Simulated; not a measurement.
## Does relaxation matter for the field gradients of Cs₂HgBr₄?

Start: a structure deposited in the COD, taken as it stands.

Space group P2_1/c (No. 14); a = 7.8730, b = 10.2310, c = 15.9800 Å, β = 119.52°.

| site | Wyckoff | site symmetry | x | y | z |
| --- | --- | --- | --- | --- | --- |
| Cs1 | 4e | 1 | 0.6396 | 0.8814 | 0.8980 |
| Cs5 | 4e | 1 | 0.0685 | 0.0159 | 0.3282 |
| Hg | 4e | 1 | 0.3282 | 0.7790 | 0.5755 |
| Br13 | 4e | 1 | 0.3347 | 0.0278 | 0.5897 |
| Br17 | 4e | 1 | 0.1212 | 0.6758 | 0.4070 |
| Br21 | 4e | 1 | 0.6717 | 0.6754 | 0.6384 |
| Br25 | 4e | 1 | 0.1927 | 0.6857 | 0.6817 |

One atom of each set is listed.

Level of theory: DFT, PBE, plane waves and PAW, scalar-relativistic, 420 eV cutoff, Γ-centred 4×3×2 k-points, Fermi–Dirac smearing 0.02 eV.

The largest force at the start is 0.55 eV/Å. Relaxing the ions at fixed cell moves them by 0.266 Å at most (atom 25, Br) and 0.163 Å rms. End positions:

Cs1 (0.6269, 0.8893, 0.8922)
Cs5 (0.0571, 0.0110, 0.3292)
Hg (0.3288, 0.7804, 0.5755)
Br13 (0.3217, 0.0353, 0.5877)
Br17 (0.1017, 0.6653, 0.4077)
Br21 (0.6784, 0.6799, 0.6290)
Br25 (0.2216, 0.6912, 0.6992)

| site | moved (Å) | first shell before | first shell after | V_zz before (10²¹ V/m²) | η before |
| --- | --- | --- | --- | --- | --- |
| Cs1 | 0.127 | 8 Br at 3.62–4.20 Å; also 2 Hg at 4.08–4.61 Å, 3 Br at 4.53–4.77 Å | 9 Br at 3.64–4.49 Å; also 3 Hg at 4.03–4.89 Å, 1 Cs at 4.88 Å, 2 Br at 4.90–4.91 Å | 2.15 | 0.25 |
| Cs5 | 0.111 | 9 Br at 3.60–4.23 Å; also 1 Hg at 4.21 Å | 9 Br at 3.59–4.42 Å; also 3 Hg at 4.16–4.80 Å, 1 Cs at 4.88 Å | -3.68 | 0.83 |
| Hg | 0.015 | 4 Br at 2.55–2.60 Å | 4 Br at 2.62–2.66 Å | -5.15 | 0.28 |
| Br13 | 0.119 | 1 Hg at 2.55 Å | 1 Hg at 2.62 Å | 33.4 | 0.03 |
| Br17 | 0.192 | 1 Hg at 2.59 Å | 1 Hg at 2.66 Å | 29.6 | 0.04 |
| Br21 | 0.187 | 1 Hg at 2.60 Å | 1 Hg at 2.65 Å | 27.9 | 0.05 |
| Br25 | 0.266 | 1 Hg at 2.59 Å | 1 Hg at 2.66 Å | 28.4 | 0.14 |

Problem. What are V_zz and η after the relaxation?

Solution. 

| site | V_zz after | η after | change of V_zz |
| --- | --- | --- | --- |
| Cs1 | 1.32 | 0.34 | -0.83 |
| Cs5 | 3.33 | 0.99 | – |
| Hg | -5.69 | 0.22 | -0.54 |
| Br13 | 34.9 | 0.07 | +1.53 |
| Br17 | 31.2 | 0.02 | +1.60 |
| Br21 | 29.7 | 0.05 | +1.72 |
| Br25 | 29.3 | 0.16 | +0.93 |

The largest change of V_zz along a kept axis is on Br21, from 27.9 to 29.7. The whole tensor moves most on Br25, by 4.54 along its most changed direction. In per cent, |V_zz| changes by -38 on Cs, +11 on Hg, +3 to +6 on Br (all sites that start above 0.5, bar those whose gradient vanishes or changes sign or whose main axis turns by over 40°). On Cs5 the largest principal value lies along another axis in the second run, so the two V_zz can't be compared directly.

Spin–orbit coupling is left out, which by the program's warning shifts gradients at and beside heavy atoms such as Hg by some per cent, and by up to a factor of two.

Timing: of two timed runs behind this (inputs of 28 atoms), the shorter took 57 s of wall time and the longer 3.8 min, on 4 threads of Arm Neoverse V2. Launch command: `dft run input.yaml --threads 4 --pin off --max-ram 8192MiB --backend cpu --events-out ev --progress --plain --runs-dir out`. The hosts were shared with other jobs. The program was a development build.
